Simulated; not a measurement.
# EuCd under changes of volume

One of the cells (30.046 Å³/atom); the others are scaled copies at fixed shape and fractional positions:

```
Eu Cd
1.0
     3.91685    0.00000    0.00000
     0.00000    3.91685    0.00000
     0.00000    0.00000    3.91685
Eu Cd
1 1
Cartesian
  1.9584 1.9584 1.9584
  0.0000 0.0000 0.0000
```

The cell comes from a database or a generator and needn't be the stable form of this composition.

| Property | Result |
| --- | --- |
| Program | unnamed code |
| Functional | PBE |
| Potentials or basis | built-in PAW |
| Cutoff | 420 eV (not typed: the program's choice for these potentials) |
| k mesh | 7 × 7 × 7 |
| Occupations | fermi-dirac, width 0.05 eV |
| Spin | collinear spin, ferromagnetic start |
| Starting moments | [7.0, 0.0] μB |

| volume (Å³/atom) | energy over the lowest point (meV/atom) | pressure (GPa) | moment (μB per cell) |
| --- | --- | --- | --- |
| 28.243 | 19.54 | 2.8 | 7.03 |
| 28.844 | 10.57 | 2.0 | 7.04 |
| 29.445 | ? | ? | ? |
| 30.046 | 1.07 | 0.6 | 7.07 |
| 30.647 | 0.00 | -0.1 | 7.08 |
| 31.248 | 1.07 | -0.6 | 7.09 |
| 31.848 | 4.12 | -1.1 | 7.10 |

What does the run at 29.445 Å³/atom give?

Energy over the lowest point 4.50 meV/atom; pressure 1.2 GPa; moment 7.06 μB per cell.

Worked out: A Birch-Murnaghan fit of order 3 (a polynomial in V^(-2/3)) to the other rows has its minimum at 30.63 Å³/atom with B0 = V·E''(V) = 29 GPa and B' = 4.0. It gives 4.51 meV/atom at 29.445 Å³/atom, against the run's 4.50, and -dE/dV = 1.3 GPa, against 1.2. A straight line through the other rows of the moment, of slope 0.0199 μB per Å³/atom, gives 7.05 μB, against the run's 7.06.

Energies are extrapolated to zero smearing.

Caveats: without U or exact exchange the f levels are misplaced, which can shift volumes.

Timing: 7 timed runs behind this (PBE single point; inputs of 2 atoms) took 3 to 5.3 s of wall time each (median 4.1 s), on 2 threads of Intel Xeon Platinum 8488C (Sapphire Rapids). Launch command: `dft run input.yaml --threads 2 --pin off --max-ram 5120MiB --backend cpu --events-out ev --progress --plain --runs-dir out`. The hosts were shared, and the program was a development build.
